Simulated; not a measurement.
The system is GaGeTe.

```xyz
6
Lattice="2.0361 1.1755 12.0049 -2.0361 1.1755 12.0049 0.0000 -2.3511 12.0049" Properties=species:S:1:pos:R:3 pbc="T T T"
Te    0.0000    0.0000   31.9222
Te    0.0000    0.0000    4.0925
Ge    0.0000    0.0000   24.4095
Ge    0.0000    0.0000   11.6053
Ga    0.0000    0.0000   26.8456
Ga    0.0000    0.0000    9.1691
```

The cell is a database's computed one.

Base run:

* Program: an electronic-structure code
* Functional: r2SCAN
* Potentials or basis: built-in PAW
* Cutoff: 500 eV
* Density cutoff: 2000 eV
* k mesh: 6 × 6 × 6
* Occupations: fermi-dirac, width 0.05 eV
* Spin: spin-orbit coupling, no magnetisation

Its results: band gap on the k mesh 0.52 eV, direct; pressure 0.0 GPa; largest force 0.008 eV/Å.

The run is repeated on the same cell with these changes: k mesh from 6 × 6 × 6 to 8 × 8 × 8; spin from spin-orbit coupling, no magnetisation to no spin polarisation; potential files from those of the base run to others of the same set. What comes out?

Band gap on the k mesh 0.60 eV, direct; pressure -0.1 GPa; largest force 0.011 eV/Å.

Several settings changed at once, so the effect can't be laid on one alone.

Caveats: the PAW data sets come from PBE, with cores solved anew for the run's functional, which leaves a small shift of forces and pressure; spin-orbit coupling is left out, which moves the levels of the heavy elements (some runs).

Not every run made on this cell is shown here.

Wall times with 6 atoms in the input: r2SCAN band structure, 61 s on 2 threads of AMD EPYC 7R43 (Zen 3); r2SCAN band structure with spin-orbit coupling, 16 min on 2 threads of Arm Neoverse V1. Launch command: `dft run input.yaml --threads 2 --pin off --max-ram 5632MiB --backend cpu --events-out ev --progress --plain --runs-dir out`. Each time covers all that its run computed. The hosts were shared, so the times are rough. The program was a development build.
